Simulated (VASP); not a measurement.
NaHO, 24 atoms in the cell. The typed cell holds 24 atoms: a = 6.757 Å, b = 6.959 Å, c = 5.916 Å, α = 90.00°, β = 102.58°, γ = 90.00°. 

| Property | Result |
| --- | --- |
| Program | VASP 6.6.1 |
| Task | single point |
| Functional | PBE |
| Potentials or basis | VASP PAW PBE potentials, release 64 (Na_pv, H, O) |
| Cutoff | 520 eV |
| k mesh | 2 × 1 × 2 |
| Occupations | fermi-dirac, width 0.05 eV |
| Spin | no spin polarisation |
| Dipole correction | no |
| Further INCAR settings | LREAL = Auto; ALGO = Normal; EDIFF = 1e-07; NBANDS = 74 |

Potentials or basis: VASP PAW PBE potentials, release 64 (Na_pv, H, O).

Command:

```sh
$ cat potpaw_PBE.64/Na_pv/POTCAR potpaw_PBE.64/H/POTCAR potpaw_PBE.64/O/POTCAR > POTCAR
$ mpirun -np 1 vasp_std > vasp.out
```

Hardware: 1 thread of Intel(R) Xeon(R) 6975P-C (Granite Rapids), on a shared host.

**Question.** Estimate the wall time of this run.

**Answer.** Wall time 78 s on 1 thread of Intel(R) Xeon(R) 6975P-C (Granite Rapids), with other jobs on the host, peak memory 0.35 GiB. Counts: scf iterations 18, k points 4.
